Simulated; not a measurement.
# Energy ranking of TaAs structures

Computed with DFT PBE, scalar-relativistic, plane waves, PAW. All cells share a 420 eV cutoff and Γ-centred k meshes spaced at most 0.3 Å⁻¹ (0.19 for metals, 2π included).

All energies are static (0 K, no zero-point motion). Larger cells and other orderings weren't all tried, so the list isn't exhaustive. The k mesh leaves about 4 meV/atom of noise in metals. Spin–orbit coupling is left out. No run is spin-polarised.

| # | started from | space group | atoms | V (Å³/atom) | ΔE (meV/atom) | gap on mesh (eV) |
| --- | --- | --- | --- | --- | --- | --- |
| 1 | database cell | I4_1md (No. 109) | 4 | 17.6 | 0 | 0.00 |
| 2 | sites of a reported CoO cell, changed | Fm-3m (No. 225) | 2 | 18.3 | 574 | 0.00 |
| 3 | wurtzite type, changed | P6_3mc (No. 186) | 4 | 20.4 | 778 | 0.00 |

The lowest structure: Space group I4_1md (No. 109), tetragonal, a = 3.463 Å, c = 11.735 Å. Around Ta lie 6 As at 2.62–2.63 Å; around As lie 6 Ta at 2.62–2.63 Å. Its energy against the elements is -0.54 eV/atom. Energies over the elements count from the lowest elemental structures computed at the same level, with no empirical corrections.

Space group I4_1md (No. 109). a = 3.463 Å, b = 3.463 Å, c = 11.735 Å, α = 90.00°, β = 90.00°, γ = 90.00°
```json
{"atom": "Ta", "site": "4a", "symmetry": "2mm.", "x": "0.5000", "y": "0.0000", "z": "0.0002"}
{"atom": "As", "site": "4a", "symmetry": "2mm.", "x": "0.0000", "y": "0.5000", "z": "0.0824"}
```

The second: Space group Fm-3m (No. 225), cubic, a = 5.267 Å. Ta is coordinated by 6 As at 2.63 Å; As is coordinated by 6 Ta at 2.63 Å.

Run times: 7 of the runs behind this took 3.1 s to 10 min of wall time each (median 2.5 min), on 1 to 4 threads of Arm Neoverse V1 (where recorded). Launch command of the longest: `dft run input.yaml --threads 1 --pin off --max-ram 2560MiB --backend cpu --events-out ev --progress --plain --runs-dir out`. Some hosts were shared, and the program was a development build.
